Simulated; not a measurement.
Input and command of a calculation (plane waves; scalar-relativistic PAW potentials unless the input names others):

```yaml
crystal:
  lattice:
    - [1.2672022376, -4.1354331308, 0.0]
    - [1.2672022376, 4.1354331308, 0.0]
    - [0.0, 0.0, 2.5745153444]
  atoms:
    - { symbol: Cu, position: [0.13386665, 0.86613335, 0.25] }
    - { symbol: Cu, position: [0.86613335, 0.13386665, 0.75] }
basis:
  ecutwfc: 420
kpoints:
  mp_grid: { grid: [20, 20, 20] }
hamiltonian:
  x: pbesol
scf:
  occupations: { method: gaussian, width: 0.15 }
  max_iter: 60
output:
  forces: true
  eigenvalues: true
  stress: true
```

```bash
dft run input.yaml --threads 1 --pin off --max-ram 2560MiB --backend cpu --events-out ev --progress --plain --runs-dir out
```

Task: Will this input run?

Result: The program refuses it, because of a misspelt key (the key hamiltonian.xc typed as x). With the key spelt rightly it is accepted.

Abridged log:
```
Error: YAML parse error: error: line 14 column 3: unknown field `x`, expected one of xc, dispersion, noncollinear_xc, pseudopotentials, hubbard, deformation_potential_offset, integrals
  --> <input>:14:3
   |
12 |   mp_grid: { grid: [20, 20, 20] }
13 | hamiltonian:
14 |   x: pbesol
   |   ^ unknown field `x`, expected one of xc, dispersion, noncollinear_xc, pseudopotentials, hubbard, deformation_potential_offset, integrals
15 | scf:
16 |   occupations: { method: gaussian, width: 0.15 }
   |
```